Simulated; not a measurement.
## Structures of Na3N: which is lowest?

Plane-wave DFT with scalar-relativistic PAW potentials, cutoff 420 eV, Γ-centred meshes chosen by cell and gap, Gaussian smearing with energies taken to zero width. Every cell was relaxed (cell and atoms) in a run of its own, within the symmetry of its start. Functional: PBE.

Relaxed structures (starts from databases or built by putting these elements on another compound's sites):
A. Pm-3m, 4 atoms in the computed cell, a = 4.743 Å; sites (symmetry × multiplicity) Na 4/mm.m × 3, N m-3m × 1; start: database
B. P6/mmm, 4 atoms in the computed cell, a = 4.477 Å, c = 4.756 Å; sites (symmetry × multiplicity) Na -6m2 × 2 + 6/mmm × 1, N 6/mmm × 1; start: database

Problem. Rank them by energy. Could pressure change the order?

Solution.
```tsv
structure	group	E − E(lowest) (meV/atom)	V (Å³/atom)	gap on mesh (eV)
A	Pm-3m	0.0	26.67	0.00
B	P6/mmm	37	20.64	0.00
```

A is lowest, 37 meV/atom under B. B is denser by 6.03 Å³/atom, so pressure favours it: ΔE/ΔV, with ΔE in eV and 1 eV/Å³ = 160.2 GPa, gives about 1.0 GPa for equal enthalpy if both cells were rigid, a rough figure since the two compress differently. Other structures may lie lower than all of these, and vibrations aren't counted.

Cost: of two timed runs behind this (PBE cell relaxation; inputs of 4 atoms), the shorter took 23 s of wall time and the longer 35 s, on one thread of Arm Neoverse V1 (where recorded). Some hosts were shared, so the times are rough. The program was a development build.
